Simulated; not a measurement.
## ZnH4N2O8 and a variant

Base: an entry of the Crystallography Open Database (COD), its atoms then relaxed with PBE in this cell.

```xyz
30
Lattice="5.7540 0.0000 0.0000 0.0000 5.9780 0.0000 -0.1538 0.0000 8.5556" Properties=species:S:1:pos:R:3 pbc="T T T"
Zn    2.8001    0.0000    4.2778
Zn    2.8770    2.9890    0.0000
H     3.8814    1.9617    3.3139
H     1.7957    4.9507    0.9639
H     1.7188    4.0163    5.2417
H     3.8045    1.0273    7.5917
H     5.1147    1.2952    4.0149
H     0.4085    4.2842    8.8185
H     0.4855    4.6828    4.5407
H     5.1916    1.6938   -0.2629
N     1.3797    2.0616    2.5431
N     4.2974    5.0506    1.7347
N     4.2205    3.9164    6.0125
N     1.3028    0.9274    6.8209
O     0.3710    2.5014    2.0068
O     5.3061    5.4904    2.2710
O     5.2292    3.4766    6.5488
O     0.2941    0.4876    6.2846
O     2.5495    2.2622    2.0613
O     3.1276    5.2512    2.2165
O     3.0507    3.7158    6.4943
O     2.4725    0.7268    6.3392
O     1.2852    1.3762    3.6249
O     4.3919    4.3652    0.6529
O     4.3150    4.6018    4.9308
O     1.2082    1.6128    7.9027
O     4.1659    1.5234    4.1494
O     1.5112    4.5124    0.1284
O     1.4343    4.4546    4.4063
O     4.0890    1.4656    8.4272
```

Sites (sets of like atoms) are named by element and the number of their first atom in this list.

Level of theory: DFT, PBE, plane waves and PAW, scalar-relativistic, 420 eV cutoff, Γ-centred 4×4×3 k-points, Fermi–Dirac smearing 0.02 eV.

(1) Variant: atom 24 (O) moved by 0.10 Å along (0.000, 0.000, 0.100) Å. What happens to the gradients (10²¹ V/m²)?

Results:

(1) 

```
site  atoms  V_zz base  η base  V_zz variant  η variant
 Zn1      1      -5.65    0.32         -5.60       0.27
 Zn2      2      -5.65    0.32         -5.87       0.11
  H4      4       3.48    0.11          3.46       0.11
  H8      8       3.50    0.11          3.54       0.10
 N11     11      -1.52    0.75         -1.54       0.74
 N12     12      -1.52    0.75         -1.18       0.91
 O16     16      -20.5    0.90         -20.4       0.95
 O19     19       21.5    0.49          21.5       0.49
 O20     20       21.5    0.49          21.6       0.45
 O21     21       21.5    0.49          21.5       0.49
 O24     24       21.6    0.48         18.77       0.66
 O25     25       21.6    0.48          21.7       0.49
 O28     28     -12.64    0.74        -12.71       0.74
 O30     30     -12.64    0.74        -12.57       0.74
```

The largest change of V_zz is on O24, from 21.6 to 18.77. In per cent, |V_zz| changes by -1 to +4 on Zn, -1 to +1 on H, -23 to +1 on N, -13 to +1 on O (all sites that start above 0.5). Where |V_zz| stays above 0.1, η moves most on Zn2, from 0.32 to 0.11. The table leaves out 16 of the 30 sites, with |V_zz| up to 21.68; their tensors move by 0.07 at most along any direction. The statements above cover all sites. The number of symmetry-distinct sites goes from 8 to 30.

The lattice is static: at room temperature water may turn and average the couplings of its hydrogen.
For the variant: The atoms aren't relaxed after the move (largest force 4.8 eV/Å).

Timing: of two timed runs behind this (inputs of 30 atoms), the shorter needed 40 s of wall time and the longer 2.1 min, on 4 threads of Arm Neoverse V1. Launch command: `dft run input.yaml --threads 4 --pin off --max-ram 8192MiB --backend cpu --events-out ev --progress --plain --runs-dir out`. The hosts were shared, so the times are rough. The program was a development build.
